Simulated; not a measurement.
Input and command of a plane-wave DFT calculation:

```yaml
crystal:
  lattice:
    - [1.4986660844, 0.8652552672, 5.2313081032]
    - [-1.4986660844, 0.8652552672, 5.2313081032]
    - [0.0, -1.7305105345, 5.2313081032]
  atoms:
    - { symbol: Na, position: [0.5, 0.5, 0.5] }
    - { symbol: Ni, position: [0.0, 0.0, 0.0], spin: 1.53 }
    - { symbol: O, position: [0.266710913, 0.266710913, 0.266710913], spin: -0.23 }
    - { symbol: O, position: [0.733289087, 0.733289087, 0.733289087], spin: -0.23 }
basis:
  ecutwfc: 420
kpoints:
  mp_grid: { grid: [12, 12, 12] }
hamiltonian:
  xc: pbe
  dispersion: d3bj
  hubbard: { sites: [{ species: Ni, l: d, u_eff: 6.2 }] }
scf:
  occupations: { method: gaussian, width: 0.1 }
output:
  forces: true
  stress: true
  eigenvalues: true
  populations: true
magnetization:
  spin_polarized: true
relax:
  adjacent_minimum: "off"
  f_tol: 0.02
  max_steps: 70
  cell: { stress_tol: 0.1 }
```

```bash
dft run input.yaml --threads 2 --pin off --max-ram 5120MiB --backend cpu --events-out ev --progress --plain --runs-dir out
```

Processor: Arm Neoverse V1, 2 threads, on a host shared with other jobs.

**Question.** How long does it run, and how much memory does it take?

**Answer.** About 63 s on 2 threads of Arm Neoverse V1, with other jobs on the host, peak memory 0.74 GiB. It solves 25 bands at 189 k points (the mesh reduced by the symmetry that the task leaves, which can be less than the crystal's) with about 791 plane waves (on the last cell), in 40 SCF iterations over 4 ionic steps.
